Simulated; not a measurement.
A sheet of NiO₂ under strain

A free-standing layer, 3 atoms in a cell of 2.805 × 2.805 Å at 120° (P-3m1), 1.92 Å between its outer nuclei. The program: PBE+U+D3(BJ), PAW, 420 eV, 12×12×1 mesh. It is strained by x per cent equally along both axes, atoms relaxed; y is the tensile stress along x per length. The small cell can't ripple, as a free sheet would under compression.

| x (%) | y (N/m) |
| --- | --- |
| -4.0 | -8.18 |
| -2.0 | -3.80 |
| 0.0 | 0.00 |
| 2.0 | 3.28 |
| 4.0 | 6.03 |
| 7.0 | ? |

Problem. Fit y = c1 x + c2 x² to the other rows, give the stiffness, and predict the missing row.

Solution. Least squares on the rows shown. y = 1.775 x − 0.06706 x². The stiffness C11 + C12 is 100 c1 = 178 N/m, and the parabola would peak at x = 13 %, far outside the rows, so that is no strength. At x = 7.0 the fit asked for gives 9.14 N/m. The run gave 9.36 N/m, so the fit is 0.22 N/m too low, 1.3 % of the span of the series, against an rms of 0.010 N/m on the fitted rows. The row lies outside the fitted range. With a term in x³ added, a fit to the same known rows predicts 9.27 N/m, which recovers part of the miss; the known rows don't hold the rest.

Cost: 6 runs of about 5.9 core-minutes in all, on Intel Xeon Platinum 8488C (Sapphire Rapids) (shared hosts).